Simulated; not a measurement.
**Li8CeO6: Electrostatic potentials at the Li nuclei**

Cell: a computed structure from the Materials Project (it need not be an observed phase).

Space group R-3:H (No. 148); a = 5.5673, c = 16.0345 Å, γ = 120.00°.

```
site  Wyckoff  site symmetry       x       y       z
 Li1       6c             3.  0.0000  0.0000  0.3549
 Li2      18f              1  0.9613  0.3152  0.5425
  Ce       3a            -3.  0.0000  0.0000  0.0000
   O      18f              1  0.6611  0.9792  0.5808
```

One atom of each set is listed; the run and its k-mesh use a cell of 15 atoms with edges of 6.24, 6.24, 6.24 Å.

Computed with an electronic-structure code: DFT, r2SCAN, plane waves and PAW, scalar-relativistic, 500 eV cutoff, Γ-centred 5×5×5 k-points, Fermi–Dirac smearing 0.02 eV.

The potential at a nucleus is that of all electrons and the other nuclei. A higher potential binds the core electrons more strongly, so differences between sites of one element are the initial-state part of core-level shifts.

(1) Rank the Li sites by the potential at the nucleus, lowest first, and give each against the lowest.
A. Li2: 4 O at 1.88–2.02 Å
B. Li1: 3 O at 2.10 Å; also 3 O at 2.61 Å

Results:

(1) A (0.00 V), B (1.13 V).

The run behind this (15 atoms in its input) needed 65 s of wall time on one thread of Arm Neoverse V2. Launch command: `dft run input.yaml --threads 1 --pin off --max-ram 2560MiB --backend cpu --events-out ev --progress --plain --runs-dir out`. The host was shared, and the program was a development build.
